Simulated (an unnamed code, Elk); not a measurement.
# Deep levels in TiRh

```
Ti Rh
1.0
     2.98800    0.00000    0.00000
     0.00000    2.98800    0.00000
     0.00000    0.00000    3.35000
Ti Rh
1 1
Direct
  0.50000 0.50000 0.50000
  0.00000 0.00000 0.00000
```

Atoms are numbered in the order listed.

The cell is COD entry 1523124, as deposited and not checked against the literature; nothing was relaxed.

Spin polarisation is left out, and whether a magnetic state lies lower isn't shown here.

All numbers below come from Elk 11.2.3 with local patches, DFT, PBE, all-electron APW+lo, Dirac cores, scalar-relativistic bands.

Settings: a Γ-centred 10×10×9 k mesh, Fermi–Dirac smearing of 0.0816 eV, R·Kmax = 8 on the mean sphere radius, lmax = 10, no spin polarisation; the unnamed code's LAPW agrees with Elk's plain run of this crystal in finding no gap (where the two part, Elk's levels and gaps are left out).

Levels are Kohn–Sham eigenvalues in eV below the Fermi level. Cores are solved by the Dirac equation on point nuclei, without Breit or QED terms; the bands are scalar-relativistic. These are initial-state values: measured binding energies are usually larger (except deep s levels of the heaviest atoms), while splittings and shifts carry over better.

Ti1 (sphere radius 2.25 bohr, 20.03 e inside): 1s 4862.9, 2s 531.85, 2p1/2 443.00, 2p3/2 437.23

(1) List the core levels of Rh2.

(2) What are the spin–orbit splittings of the core shells of Ti1?

Shifts from these values (positive: deeper below the Fermi level) under changes of the run:

```
               change  Ti1 1s (eV)  Ti1 2p3/2 (eV)  Rh2 1s (eV)  Rh2 3d5/2 (eV)
    functional revPBE        +0.61           +0.02        +1.03           -0.03
volume scaled by 0.97        -0.10           -0.10        +0.05           +0.06
      functional AM05       -11.78           -0.53       -27.86           +0.09
volume scaled by 1.03        +0.10           +0.09        -0.05           -0.06
```

Answers

(1) 1s 23023.4, 2s 3334.3, 2p1/2 3086.9, 2p3/2 2942.3, 3s 593.10, 3p1/2 496.25, 3p3/2 471.37, 3d3/2 299.98, 3d5/2 295.07.

(2) 2p 5.8 eV.

Wall-clock times with 2 atoms in the input: unnamed code, 27 s, on one thread of Arm Neoverse N1 (where recorded). The times give a sense of scale. Some hosts were shared, so the times are rough. The unnamed code was a development build.
